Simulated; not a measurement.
# CuNiAu: the effect of functional

Crystal: CuNiAu.

```
Au Cu Ni
1.0
     2.68977    0.00000    0.00000
    -1.34488    2.32941    0.00000
     0.00000    0.00000    6.21154
Au Cu Ni
1 1 1
Cartesian
  0.0000 1.5529 6.1982
  0.0000 0.0000 2.1798
  1.3449 0.7765 4.0451
```

The cell comes from a database or a generator and needn't be the stable form of this composition.

The cell isn't the ideal one: volume scaled by 0.94.

Alike in all runs:

* Program: an electronic-structure code
* Task: single point
* Potentials or basis: built-in PAW
* k mesh: 11 × 11 × 4
* Occupations: fermi-dirac, width 0.05 eV
* Spin: collinear spin, ferromagnetic start
* Starting moments: [0.0, 0.6, 1.0] μB

```csv
functional,cutoff,pressure (GPa),moment (μB),largest force (eV/Å)
LDA,420 eV (not typed: the program's choice for these potentials),-2.6,0.00,0.02
r2SCAN,500 eV (not typed: the program's choice for these potentials),7.6,0.52,0.08
PBE,420 eV (not typed: the program's choice for these potentials),?,?,?
```

Task: What does the run with functional PBE give?

Result: Pressure 12.8 GPa; moment 0.00 μB; largest force 0.09 eV/Å.

Caveats: the PAW data sets come from PBE, with cores solved anew for the run's functional, which leaves a small shift of forces and pressure (some runs); the starting moments weren't kept (some runs); the magnetic or orbital state may not be the lowest (some runs).

Wall-clock times with 3 atoms in the input: LDA single point, 12 s; PBE single point, 12 s; r2SCAN single point, 38 s. They ran on 2 threads of AMD EPYC 7R13 (Zen 3). Launch command: `dft run input.yaml --threads 2 --pin off --max-ram 5632MiB --backend cpu --events-out ev --progress --plain --runs-dir out`. This isn't a like-for-like benchmark. The hosts were shared, and the program was a development build.
